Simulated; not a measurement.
## GdCoSi: what a change of hamiltonian.hubbard, scf.eigensolver.kind does

All numbers are calculated (PBE, collinear spin, no spin-orbit coupling; PAW set soft_2, 420 eV, k-mesh 8×8×6), not measured. These are the settings of the reference run.

Cell:

```cif
data_structure
_symmetry_space_group_name_H-M 'P 1'
_symmetry_Int_Tables_number 1
_cell_length_a 3.9447
_cell_length_b 3.9447
_cell_length_c 6.8563
_cell_angle_alpha 90.000
_cell_angle_beta 90.000
_cell_angle_gamma 90.000
_cell_volume 106.69
loop_
_atom_site_label
_atom_site_type_symbol
_atom_site_fract_x
_atom_site_fract_y
_atom_site_fract_z
_atom_site_occupancy
Co1 Co 0.00000 0.00000 0.00000 1
Co2 Co 0.50000 0.50000 0.00000 1
Gd1 Gd 0.00000 0.50000 0.32160 1
Gd2 Gd 0.50000 0.00000 0.67840 1
Si1 Si 0.00000 0.50000 0.81758 1
Si2 Si 0.50000 0.00000 0.18242 1
```

The reference run of this cell is solved again as a single point with these keys changed:

| key | reference run | changed run |
| --- | --- | --- |
| hamiltonian.hubbard | not typed | {sites: [{species: Gd, l: f, u_eff: 4.0}], double_counting: fll} |
| scf.eigensolver.kind | not typed | davidson |

Problem. How does the changed run end?

Solution. 

```
               quantity  reference run  changed run
         pressure (GPa)            0.0          0.4
   largest force (eV/Å)           0.00         0.09
   gap on the mesh (eV)           0.00         0.00
moment of the cell (μB)          14.36        14.55
```

The Hamiltonian isn't the same, so energies aren't compared. It took 21 iterations.

Caveats: the reference run: Gd without a U keeps its half-filled shell, but its 4f levels lie too near the Fermi level; the reference run: open f or d shells may hold a state above the lowest; a single point, atoms not relaxed again; a change of U can also leave the f or d shell in another state.

Time and hardware: of two timed runs behind this (inputs of 6 atoms), the shorter took 10 s of wall time and the longer 84 s, on 8 threads of Intel Xeon 6975P-C (Granite Rapids). Among them: PBE cell relaxation, 84 s. Launch command: `dft run input.yaml --threads 8 --pin off --max-ram 14336MiB --backend cpu --events-out ev --progress --plain --runs-dir out`. The hosts were shared with other jobs. The program was a development build.
